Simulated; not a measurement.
The system is BaF2 (Frankdicksonite).

```
Ba F
1.0
     0.00000    3.10005    3.10005
     3.10005    0.00000    3.10005
     3.10005    3.10005    0.00000
Ba F
1 2
Cartesian
  0.0000 0.0000 0.0000
  4.6501 4.6501 4.6501
  1.5500 1.5500 1.5500
```

- Program: an electronic-structure code
- Task: relaxation of cell and atoms
- Functional: BLYP
- Dispersion: D4
- Potentials or basis: built-in PAW
- Cutoff: 420 eV (not typed: the program's choice for these potentials)
- k mesh: 8 × 8 × 8
- Occupations: fermi-dirac, width 0.05 eV
- Spin: no spin polarisation

At the start: volume 19.86 Å³/atom.

Q: Where does the relaxation end?

A: It ends after 5 steps and the volume is 20.38 Å³/atom (+2.6 %); space group Fm-3m (No. 225, to 0.05 Å).

Step by step:
```tsv
step	energy change (eV)	largest force (eV/Å)	volume (Å³)
1	0.0000	0.0000	59.58
2	-0.0019	0.0000	61.02
3	-0.0070	0.0000	61.02
4	-0.0067	0.0000	61.13
5	-0.0071	0.0000	61.13
```

Final structure:
```
CELL_PARAMETERS angstrom
0.00000 3.12654 3.12654
3.12654 0.00000 3.12654
3.12654 3.12654 0.00000
ATOMIC_POSITIONS crystal
Ba 0.00000 0.00000 0.00000
F 0.75000 0.75000 0.75000
F 0.25000 0.25000 0.25000
```

Caveat: the plane-wave basis is chosen anew once the cell has moved, so the energies of steps on either side of that aren't comparable; the pressure holds a Pulay correction of +0.5 GPa for the finite cutoff; the PAW data sets come from PBE, with cores solved anew for the run's functional, which leaves a small shift of forces and pressure.

Timing: the BLYP+D4 cell relaxation behind this (3 atoms in its input) took 6.2 s (wall time) on 2 threads of Arm Neoverse V1, with a peak memory of 0.34 GiB. Launch command: `dft run input.yaml --threads 2 --pin off --max-ram 5632MiB --backend cpu --events-out ev --progress --plain --runs-dir out`. The host was shared with other jobs. The program was a development build.
